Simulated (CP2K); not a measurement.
A calculation with CP2K 2026.2 of ZrC (ASE script, structure from a POSCAR):

Contents of zrc_scf.py:

```python
from ase.io import read
from ase.calculators.cp2k import CP2K

atoms = read('POSCAR', format='vasp')

inp = """
&FORCE_EVAL
  &DFT
    BASIS_SET_FILE_NAME BASIS_MOLOPT
    POTENTIAL_FILE_NAME GTH_POTENTIALS
    &MGRID
      CUTOFF 450
      REL_CUTOFF 60
      NGRIDS 4
    &END MGRID
    &QS
      METHOD GPW
      EPS_DEFAULT 1.0E-9
    &END QS
    &KPOINTS
      SCHEME MONKHORST-PACK 7 7 7
      GAMMA_CENTERED T
    &END KPOINTS
    &SCF
      SCF_GUESS ATOMIC
      EPS_SCF 1.0E-6
      MAX_SCF 100
      ADDED_MOS 13
      CHOLESKY OFF
      EPS_EIGVAL 1.0E-7
      &DIAGONALIZATION ON
        ALGORITHM STANDARD
      &END DIAGONALIZATION
      &MIXING ON
        METHOD BROYDEN_MIXING
        ALPHA 0.4
        BETA 1.5
        NBUFFER 8
      &END MIXING
      &SMEAR ON
        METHOD FERMI_DIRAC
        ELECTRONIC_TEMPERATURE [K] 580.226
      &END SMEAR
    &END SCF
    &XC
      &XC_FUNCTIONAL
        &GGA_X_PBE
        &END GGA_X_PBE
        &GGA_C_PBE
        &END GGA_C_PBE
      &END XC_FUNCTIONAL
    &END XC
    &PRINT
      &KPOINTS ON
      &END KPOINTS
      &MULLIKEN ON
        &EACH
          QS_SCF 0
          GEO_OPT 0
          CELL_OPT 0
          MD 0
        &END EACH
        ADD_LAST NUMERIC
      &END MULLIKEN
      &MO ON
        ENERGIES T
        OCCUPATION_NUMBERS T
        &EACH
          QS_SCF 0
          GEO_OPT 0
          CELL_OPT 0
          MD 0
        &END EACH
        ADD_LAST NUMERIC
      &END MO
    &END PRINT
  &END DFT
  &SUBSYS
    &KIND Zr
      BASIS_SET DZVP-MOLOPT-SR-GTH-q12
      POTENTIAL GTH-PBE-q12
    &END KIND
    &KIND C
      BASIS_SET DZVP-MOLOPT-SR-GTH-q4
      POTENTIAL GTH-PBE-q4
    &END KIND
    &PRINT
      &ATOMIC_COORDINATES ON
      &END ATOMIC_COORDINATES
      &CELL ON
      &END CELL
    &END PRINT
  &END SUBSYS
  &PRINT
    &FORCES ON
    &END FORCES
  &END PRINT
&END FORCE_EVAL
"""
calc = CP2K(command='cp2k.psmp -s', label='zrc_scf', inp=inp, print_level='LOW', stress_tensor=True,
            basis_set=None, basis_set_file=None, pseudo_potential=None, potential_file=None,
            xc=None, cutoff=None, max_scf=None, uks=None, multiplicity=None, poisson_solver=None, force_eval_method='Quickstep')
atoms.calc = calc

print('energy (eV):', atoms.get_potential_energy())
print('forces (eV/A):')
print(atoms.get_forces())
print('stress (eV/A^3, Voigt):', atoms.get_stress())
```

File POSCAR:

```
ZrC
1.0
    3.3446150750      0.0000000000      0.0000000000
    1.6723075375      2.8965216208      0.0000000000
    1.6723075375      0.9655072069      2.7308667733
Zr C
1 1
Direct
    0.5000000000      0.5000000000      0.5000000000
    0.0000000000      0.0000000000      0.0000000000
```

Potentials or basis: GTH_POTENTIALS Zr GTH-PBE-q12, C GTH-PBE-q4; DZVP-MOLOPT-SR-GTH basis.

Run with:

```console
$ OMP_NUM_THREADS=1 python zrc_scf.py
```

Write the same calculation in another form: native input, structure typed inline.

As run:

zrc_scf.inp

```
&GLOBAL
  PROJECT zrc_scf
  RUN_TYPE ENERGY_FORCE
  PRINT_LEVEL LOW
&END GLOBAL
&FORCE_EVAL
  METHOD QS
  STRESS_TENSOR ANALYTICAL
  &DFT
    BASIS_SET_FILE_NAME BASIS_MOLOPT
    POTENTIAL_FILE_NAME GTH_POTENTIALS
    &MGRID
      CUTOFF 450
      REL_CUTOFF 60
      NGRIDS 4
    &END MGRID
    &QS
      METHOD GPW
      EPS_DEFAULT 1.0E-9
    &END QS
    &KPOINTS
      SCHEME MONKHORST-PACK 7 7 7
      GAMMA_CENTERED T
      SYMMETRY T
      SYMMETRY_BACKEND SPGLIB
    &END KPOINTS
    &SCF
      SCF_GUESS ATOMIC
      EPS_SCF 1.0E-6
      MAX_SCF 100
      ADDED_MOS 13
      CHOLESKY OFF
      EPS_EIGVAL 1.0E-7
      &DIAGONALIZATION ON
        ALGORITHM STANDARD
      &END DIAGONALIZATION
      &MIXING ON
        METHOD BROYDEN_MIXING
        ALPHA 0.4
        BETA 1.5
        NBUFFER 8
      &END MIXING
      &SMEAR ON
        METHOD FERMI_DIRAC
        ELECTRONIC_TEMPERATURE [K] 580.226
      &END SMEAR
    &END SCF
    &XC
      &XC_FUNCTIONAL
        &GGA_X_PBE
        &END GGA_X_PBE
        &GGA_C_PBE
        &END GGA_C_PBE
      &END XC_FUNCTIONAL
    &END XC
    &PRINT
      &KPOINTS ON
      &END KPOINTS
      &MULLIKEN ON
        &EACH
          QS_SCF 0
          GEO_OPT 0
          CELL_OPT 0
          MD 0
        &END EACH
        ADD_LAST NUMERIC
      &END MULLIKEN
      &MO ON
        ENERGIES T
        OCCUPATION_NUMBERS T
        &EACH
          QS_SCF 0
          GEO_OPT 0
          CELL_OPT 0
          MD 0
        &END EACH
        ADD_LAST NUMERIC
      &END MO
    &END PRINT
  &END DFT
  &SUBSYS
    &CELL
      ABC 3.3446150750 3.3446150750 3.3446150750
      ALPHA_BETA_GAMMA 60.0000000009 60.0000000002 59.9999999997
      PERIODIC XYZ
    &END CELL
    &COORD
      SCALED
      Zr  0.5000000000 0.5000000000 0.5000000000
      C   0.0000000000 0.0000000000 0.0000000000
    &END COORD
    &KIND Zr
      BASIS_SET DZVP-MOLOPT-SR-GTH-q12
      POTENTIAL GTH-PBE-q12
    &END KIND
    &KIND C
      BASIS_SET DZVP-MOLOPT-SR-GTH-q4
      POTENTIAL GTH-PBE-q4
    &END KIND
    &PRINT
      &ATOMIC_COORDINATES ON
      &END ATOMIC_COORDINATES
      &CELL ON
      &END CELL
    &END PRINT
  &END SUBSYS
  &PRINT
    &FORCES ON
    &END FORCES
    &STRESS_TENSOR ON
    &END STRESS_TENSOR
  &END PRINT
&END FORCE_EVAL
```

Potentials or basis: GTH_POTENTIALS Zr GTH-PBE-q12, C GTH-PBE-q4; DZVP-MOLOPT-SR-GTH basis.

Run with:

```console
$ OMP_NUM_THREADS=1 cp2k.psmp -i zrc_scf.inp -o zrc_scf.out
```

Both were run:

|  | ASE script, structure from a POSCAR | native input, structure typed inline |
| --- | --- | --- |
| Pressure | -4.2 GPa | -4.2 GPa |
| Band gap on the k mesh | none (metal or under the smearing width) | none (metal or under the smearing width) |
| Mulliken charges | Zr +0.27; C -0.27 e | Zr +0.27; C -0.27 e |

Keys that steer only the numerical path or the files written may differ.

Caveat: Mulliken charges move with the basis; the basis of atomic orbitals isn't converged, which shifts pressures, moduli and gaps.

Cost: of two timed runs behind this (PBE single point; inputs of 2 atoms), the shorter took 45 s of wall time and the longer 49 s, on one thread of Arm Neoverse V2. The hosts were shared with other jobs.
